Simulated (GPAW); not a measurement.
Runs of GPAW 26.7.0 on HfN. It takes space group P6_3/mmc (No. 194, hexagonal). The conventional cell has a = 3.134 Å, b = 3.134 Å, c = 5.417 Å, α = 90.00°, β = 90.00°, γ = 120.00°. Around Hf (site symmetry -6m2) lie 6 N at 2.26 Å. Around N (site symmetry -3m) lie 6 Hf at 2.26 Å. The cell comes from a database or a generator and needn't be the stable form of this composition.

```tsv
level	gap on the mesh (eV)	pressure (GPa)	relaxed volume (Å³/atom)
PBEsol+D4	none	0.1	(a)
PBEsol+D3(BJ)	none	0.0	11.22
PBEsol	none	0.1	11.43
PBEsol+D3(BJ)+ATM	none	0.1	11.25
PBEsol+D3	none	0.1	11.25
```

Alike in all rows: task relaxation of cell and atoms; potentials or basis PAW data sets generated in the run's folder for this functional, pw; no spin polarisation; cell relaxed; k mesh 7 × 7 × 4; cutoff (eV) 800; smearing fermi-dirac 0.05 eV.

Q: Estimate the missing entries.

A: (a) 11.33.

Caveats: the real-space grid changes only in steps as the cell moves; pairwise dispersion overbinds metals, which lowers pressure and volume (some runs).

A k mesh can miss the band edges, and the runs leave out spin-orbit coupling on Hf.

A gap of «none» marks a metal or a gap under the smearing width.

Timing: 5 timed runs behind this (inputs of 4 atoms) took 99 s to 3.3 min of wall time each (median 1.8 min), on one thread of Arm Neoverse V2. For example: PBEsol cell relaxation, 99 s; PBEsol+D4 cell relaxation, 3.3 min. The times give a sense of scale, and aren't a controlled comparison. The hosts were shared with other jobs.
